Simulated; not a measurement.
This session for an SCF with some post-processing of GaSb, space group I-4m2 with the program, Python API holds a mistake.

Run as a notebook:

In [1]:
```python
from dataclasses import dataclass
from pathlib import Path

import dft as az
from ase import Atoms
from ase.io import write
from ase.io.cube import read_cube_data
from ase.units import Bohr
import numpy as np
from pymatgen.core import Lattice, Structure
from pymatgen.io.ase import AseAtomsAdaptor
```

In [2]:
```python
@dataclass
class Settings:
    mixing_beta: float = 0.2
    functional: str = "LDA"
    kgrid: tuple[int, ...] = (8, 8, 8)
    scf_tol: float = 1e-09
    max_scf: int = 150
    extra_bands: int = 16
    smearing: str = "fixed"
```

In [3]:
```python
opts = Settings()
```

In [4]:
```python
pmg_structure = Structure(
    Lattice([(-2.753434, 2.753434, 1.590707), (2.753434, -2.753434, 1.590707), (2.753434, 2.753434, -1.590707)]),
    ["Ga", "Sb"],
    [
        (0.25, 0.75, 0.5),
        (0.0, 0.0, 0.0),
    ],
)
structure = az.Crystal.from_ase(AseAtomsAdaptor.get_atoms(pmg_structure))
```

In [5]:
```python
structure.resolved().tree()["lattice"]
```
Out [5]:
```text
((-2.753434, 2.753434, 1.590707), (2.753434, -2.753434, 1.590707), (2.753434, 2.753434, -1.590707))
```

In [6]:
```python
setup = (
    structure.calculation()
    .mixing("anderson", ndim=4, beta=opts.mixing_beta)
    .functional(opts.functional)
    .kpoints(*opts.kgrid)
    .scf(tolerance=opts.scf_tol, max_iterations=opts.max_scf, extra_bands=opts.extra_bands)
    .occupations(opts.smearing)
    .band_densities([("v1", "v1"), ("c1", "c1")])
    .band_table()
    .density()
    .output_files(volumetric_format="cube")
)
outcome = setup.run(threads=1)
rep = outcome.report
```
```text
DeckWarning: basis.ecutwfc = 420 eV, auto-derived from the records' recommended cutoffs: set by Ga (normal level)
RunWarning: iter 1: σ=0 fill of 14 bands saw a band overlap (occupied 11.3830 eV > unoccupied 7.5747 eV) — on an unconverged iterate often a transient of an unconverged empty band; one that stands at the close is told there (band_overlap_at_count); if the run fails to converge, the spectrum is likely genuinely [...]
RunWarning: a fill by count may have filled part of one level: at k-index 45 the highest filled band, 7.954787 eV, and the lowest empty band, 7.954787 eV, stand 1.243e-14 eV apart, within the solve's uncertainty, 3.162e-5 eV. If they are one level, whatever splits it, however little, can move the result. A smearing [...]
RunWarning: the bands overlap at the fill by count (14 filled at each k-point of a channel): the highest filled level, 11.412798 eV at k-index 4, stands 3.8179 eV over the lowest empty one, 7.594901 eV at k-index 46, so that a fill of the lowest levels lies lower and no gap is reported. A metal, or a carrier in a [...]
```

In [7]:
```python
rep["n_iterations"], rep["closed_by"]
```
Out [7]:
```text
(11, 'deck_thresholds')
```

In [8]:
```python
rep["converged"], rep["free_energy_ev"]
```
Out [8]:
```text
(True, -10042.028891840268)
```

In [9]:
```python
rep["free_energy_ev"]
```
Out [9]:
```text
-10042.028891840268
```

In [10]:
```python
for key in ("converged", "n_iterations", "n_electrons", "n_kpoints", "n_pw", "n_symmetry_ops", "free_energy_ev", "fermi_energy_ev"):
    print(f"{key:18s} {rep[key]}")
```
```text
converged          True
n_iterations       11
n_electrons        28.0
n_kpoints          59
n_pw               941
n_symmetry_ops     8
free_energy_ev     -10042.028891840268
fermi_energy_ev    11.412798279440889
```

In [11]:
```python
# how spread out the top filled and lowest empty bands are
for name, window in zip(("top filled band", "lowest empty band"), outcome.band_densities().windows):
    field = window.outcome.density.channels[0].density_e_per_ang3
    ratio = field.mean() ** 2 / np.mean(field ** 2)
    print(f"{name}: band {window.window.first}, participation ratio {ratio:.3f} of the cell")

image = Atoms([s.symbol for s in outcome.lattice.sites], positions=[s.position_ang for s in outcome.lattice.sites], cell=outcome.lattice.cell_ang, pbc=True)
write("final.extxyz", image)
```
```text
top filled band: band 14, participation ratio 0.827 of the cell
lowest empty band: band 15, participation ratio 0.814 of the cell
```

In [12]:
```python
table = np.array(rep["eigenvalues_ev"]) - rep["fermi_energy_ev"]
filling = np.array(rep["occupations"])
weights = np.tile(rep["kweights"], len(table) // len(rep["kweights"]))
print("band   lowest  highest (eV from E_F)  electrons")
for band in range(table.shape[1]):
    if table[:, band].max() > -8:
        print(f"{band + 1:4d} {table[:, band].min():8.3f} {table[:, band].max():8.3f} {weights @ filling[:, band]:18.4f}")
print("electrons counted from the table:", round(float(weights @ filling.sum(axis=1)), 5))
```
```text
band   lowest  highest (eV from E_F)  electrons
  12   -9.847   -4.231             2.0000
  13   -6.696   -1.749             2.0000
  14   -6.696    0.000             2.0000
  15   -3.818    2.464             0.0000
  16   -1.193    4.782             0.0000
  17    1.220    8.453             0.0000
  18    1.414    8.453             0.0000
  19    2.903   11.229             0.0000
  20    5.762   11.569             0.0000
  21    6.411   12.046             0.0000
  22    6.607   13.340             0.0000
  23    9.593   14.404             0.0000
  24    9.728   15.919             0.0000
  25   10.303   17.278             0.0000
  26   10.303   17.858             0.0000
  27   10.807   19.976             0.0000
  28   14.522   22.433             0.0000
  29   14.523   23.156             0.0000
  30   14.523   23.156             0.0000
electrons counted from the table: 28.0
```

In [13]:
```python
# cube files hold the density in electrons per cubic bohr
folder = Path(outcome.write_results("cubes"))
print("\n".join((folder / "rho.cube").read_text().splitlines()[: 6 + 2]))
values, cube_atoms = read_cube_data(str(folder / "rho.cube"))
print("electrons from the file:", round(values.mean() * cube_atoms.get_volume() / Bohr ** 3, 3))
```
```text
dft rho
values in e/bohr^3 (x slowest, z fastest)
    2    0.000000    0.000000    0.000000
   30   -0.173441    0.173441    0.100200
   30    0.173441   -0.173441    0.100200
   30    0.173441    0.173441   -0.100200
   31   31.000000    5.203236    0.000000    1.503000
   51   51.000000    0.000000    0.000000    0.000000
electrons from the file: 28.0
```

No error stopped it. What is wrong with the input all the same?

The fault: fixed occupations, though the bands overlap at this level of theory. Mended:

```diff
--- before
+++ after
@@
     extra_bands: int = 16
-    smearing: str = "fixed"
+    smearing: str = "fermi_dirac"
+    sigma: float = 0.1
 
@@
     .scf(tolerance=opts.scf_tol, max_iterations=opts.max_scf, extra_bands=opts.extra_bands)
-    .occupations(opts.smearing)
+    .occupations(opts.smearing, width=opts.sigma)
     .band_densities([("v1", "v1"), ("c1", "c1")])
```

Run as a notebook:

(earlier cells as before)

In [2]:
```python
@dataclass
class Settings:
    mixing_beta: float = 0.2
    functional: str = "LDA"
    kgrid: tuple[int, ...] = (8, 8, 8)
    scf_tol: float = 1e-09
    max_scf: int = 150
    extra_bands: int = 16
    smearing: str = "fermi_dirac"
    sigma: float = 0.1
```

In [3]:
```python
opts = Settings()
```

In [4]:
```python
pmg_structure = Structure(
    Lattice([(-2.753434, 2.753434, 1.590707), (2.753434, -2.753434, 1.590707), (2.753434, 2.753434, -1.590707)]),
    ["Ga", "Sb"],
    [
        (0.25, 0.75, 0.5),
        (0.0, 0.0, 0.0),
    ],
)
structure = az.Crystal.from_ase(AseAtomsAdaptor.get_atoms(pmg_structure))
```

In [5]:
```python
structure.resolved().tree()["lattice"]
```
Out [5]:
```text
((-2.753434, 2.753434, 1.590707), (2.753434, -2.753434, 1.590707), (2.753434, 2.753434, -1.590707))
```

In [6]:
```python
setup = (
    structure.calculation()
    .mixing("anderson", ndim=4, beta=opts.mixing_beta)
    .functional(opts.functional)
    .kpoints(*opts.kgrid)
    .scf(tolerance=opts.scf_tol, max_iterations=opts.max_scf, extra_bands=opts.extra_bands)
    .occupations(opts.smearing, width=opts.sigma)
    .band_densities([("v1", "v1"), ("c1", "c1")])
    .band_table()
    .density()
    .output_files(volumetric_format="cube")
)
outcome = setup.run(threads=1)
rep = outcome.report
```
```text
DeckWarning: basis.ecutwfc = 420 eV, auto-derived from the records' recommended cutoffs: set by Ga (normal level)
```

In [7]:
```python
rep["n_iterations"], rep["closed_by"]
```
Out [7]:
```text
(14, 'deck_thresholds')
```

In [8]:
```python
rep["converged"], rep["free_energy_ev"]
```
Out [8]:
```text
(True, -10042.722963954262)
```

In [9]:
```python
rep["free_energy_ev"]
```
Out [9]:
```text
-10042.722963954262
```

In [10]:
```python
for key in ("converged", "n_iterations", "n_electrons", "n_kpoints", "n_pw", "n_symmetry_ops", "free_energy_ev", "fermi_energy_ev"):
    print(f"{key:18s} {rep[key]}")
```
```text
converged          True
n_iterations       14
n_electrons        28.0
n_kpoints          59
n_pw               941
n_symmetry_ops     8
free_energy_ev     -10042.722963954262
fermi_energy_ev    9.566284528242756
```

In [11]:
```python
# how spread out the top filled and lowest empty bands are
for name, window in zip(("top filled band", "lowest empty band"), outcome.band_densities().windows):
    field = window.outcome.density.channels[0].density_e_per_ang3
    ratio = field.mean() ** 2 / np.mean(field ** 2)
    print(f"{name}: band {window.window.first}, participation ratio {ratio:.3f} of the cell")

image = Atoms([s.symbol for s in outcome.lattice.sites], positions=[s.position_ang for s in outcome.lattice.sites], cell=outcome.lattice.cell_ang, pbc=True)
write("final.extxyz", image)
```
```text
top filled band: band 14, participation ratio 0.824 of the cell
lowest empty band: band 15, participation ratio 0.811 of the cell
```

In [12]:
```python
table = np.array(rep["eigenvalues_ev"]) - rep["fermi_energy_ev"]
filling = np.array(rep["occupations"])
weights = np.tile(rep["kweights"], len(table) // len(rep["kweights"]))
print("band   lowest  highest (eV from E_F)  electrons")
for band in range(table.shape[1]):
    if table[:, band].max() > -8:
        print(f"{band + 1:4d} {table[:, band].min():8.3f} {table[:, band].max():8.3f} {weights @ filling[:, band]:18.4f}")
print("electrons counted from the table:", round(float(weights @ filling.sum(axis=1)), 5))
```
```text
band   lowest  highest (eV from E_F)  electrons
  12   -8.002   -2.393             2.0000
  13   -4.875    0.053             1.9946
  14   -4.875    1.826             1.5646
  15   -1.985    4.289             0.4408
  16    0.672    6.633             0.0000
  17    3.055   10.267             0.0000
  18    3.253   10.267             0.0000
  19    4.733   13.081             0.0000
  20    7.604   13.431             0.0000
  21    8.252   13.864             0.0000
  22    8.460   15.172             0.0000
  23   11.428   16.226             0.0000
  24   11.601   17.758             0.0000
  25   12.148   19.098             0.0000
  26   12.148   19.683             0.0000
  27   12.647   21.784             0.0000
  28   16.347   24.227             0.0000
  29   16.368   24.952             0.0000
  30   16.368   24.952             0.0000
electrons counted from the table: 28.0
```

In [13]:
```python
# cube files hold the density in electrons per cubic bohr
folder = Path(outcome.write_results("cubes"))
print("\n".join((folder / "rho.cube").read_text().splitlines()[: 6 + 2]))
values, cube_atoms = read_cube_data(str(folder / "rho.cube"))
print("electrons from the file:", round(values.mean() * cube_atoms.get_volume() / Bohr ** 3, 3))
```
```text
dft rho
values in e/bohr^3 (x slowest, z fastest)
    2    0.000000    0.000000    0.000000
   30   -0.173441    0.173441    0.100200
   30    0.173441   -0.173441    0.100200
   30    0.173441    0.173441   -0.100200
   31   31.000000    5.203236    0.000000    1.503000
   51   51.000000    0.000000    0.000000    0.000000
electrons from the file: 28.0
```

`final.extxyz`, as written:
```text
2
Lattice="-2.753434 2.753434 1.590707 2.753434 -2.753434 1.590707 2.753434 2.753434 -1.590707" Properties=species:S:1:pos:R:3 pbc="T T T"
Ga       2.75343400       0.00000000       0.79535350
Sb       0.00000000       0.00000000       0.00000000
```

Notes:
- The settings weren't tested for convergence.
- The mesh is modest for a metal, so energies can be off by several to tens of meV an atom and pressures by half a GPa or more; differences at equal mesh fare better.
- The zero of the levels is a convention of the potentials, so an absolute Fermi energy is no work function.
- Grid values close to the nuclei reflect the PAW or pseudopotential construction, not the all-electron fields.
- This cell is a computed structure, which may not be the phase found in nature.
- Levels are Kohn-Sham eigenvalues on this mesh, without spin-orbit coupling.
- Warnings are shown shortened and without file and line.
- Hardware and time: 11 s on 1 thread of Arm Neoverse V2, on a shared host, peak memory 0.48 GiB.

(Lines on the test bed's own set-up are left out of the output.)
